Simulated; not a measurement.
**Convergence test, Al2Ru**

Level of theory: DFT PBE, scalar-relativistic, plane waves, PAW.

```yaml
crystal:
  lattice:
    - [-1.58076, 1.59698, 4.25582]
    - [1.54638, -1.54672, 4.22454]
    - [1.56145, 1.52740, -4.23725]
  atoms:
    - { symbol: Al, position: [0.63676, 0.68697, 0.01611] }
    - { symbol: Al, position: [0.31209, 0.36472, 0.02644] }
    - { symbol: Ru, position: [0.00039, 0.99381, 0.02013] }
```

- Γ-centred k-mesh: 10×10×12
- occupation rule: Gaussian smearing, 0.1 eV
- spin treatment: unpolarised
- valence charge of the PAW sets: Al 3, Ru 16

The atoms are held and the plane-wave cutoff is swept. Energies are extrapolated to zero smearing and count from the reference run, 600 eV. The cell was strained and its atoms displaced at random, so that forces don't vanish. Pressure is positive in compression and holds a correction for the finite cutoff (Pulay stress).

Times are rough; the reference took 41 s on 1 thread of Intel(R) Xeon(R) Processor @ 2.70GHz, on a shared host, peak memory 0.91 GiB.

Task: One run gave ΔE = 8.94 meV/atom and P = 3.95 GPa. Which plane-wave cutoff did it use, of 200, 250, 300, 350, 420?

Result: 350 eV. All runs:

```
cutoff (eV)  ΔE (meV/atom) P (GPa) largest change of a force component (eV/Å) plane waves at Γ  wall time (s)
        200           3184     2.25                                       0.460               271             11
        250            579     4.70                                       0.092               367             14
        300           80.3     4.66                                       0.019               483             15
        350           8.94     3.95                                       0.004               611             19
        420           1.25     3.90                                       0.001               797             23
        600           0.00     3.89                                       0.000              1359             41
```